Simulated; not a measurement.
# TaCuN2: the effect of functional

The system is TaCuN2.

```
Ta Cu N
1.0
     1.53599    0.88680    5.69401
    -1.53599    0.88680    5.69401
     0.00000   -1.77361    5.69401
Ta Cu N
1 1 2
Direct
  0.50000 0.50000 0.50000
  0.00000 0.00000 0.00000
  0.88100 0.88100 0.88100
  0.11900 0.11900 0.11900
```

The cell isn't the ideal one: volume scaled by 0.94.

Alike in all runs:

* Program: an electronic-structure code
* Task: single point
* Potentials or basis: all-electron LAPW, scalar-relativistic
* Cutoff: 434 eV (chosen from the basis error)
* Basis error allowed: 0.002 eV/atom
* k mesh: 10 × 10 × 10
* Occupations: fermi-dirac, width 0.05 eV
* Spin: no spin polarisation

| functional | gap on the mesh (eV) | pressure (GPa) | largest force (eV/Å) |
| --- | --- | --- | --- |
| LDA | 0.90 | 30.5 | 7.69 |
| PBEsol | ? | ? | ? |
| r2SCAN | 1.31 | 40.4 | 8.15 |

Task: What does the run with functional PBEsol give?

Result: gap on the mesh 0.92 eV; pressure 36.1 GPa; largest force 7.79 eV/Å.

Caveats: spin-orbit coupling is left out, which moves the levels of the heavy elements; forces of over 1 eV/Å show positions far from the minimum, so gaps and moduli don't describe the material at rest.

A k mesh can miss the band edges.

Wall-clock times with 4 atoms in the input: LDA single point, 48 s; PBEsol single point, 49 s; r2SCAN single point, 55 s. They ran on 2 threads of Intel Xeon Platinum 8488C (Sapphire Rapids). The times give a sense of scale, and aren't a controlled comparison. The hosts were shared, so the times are rough. The program was a development build.
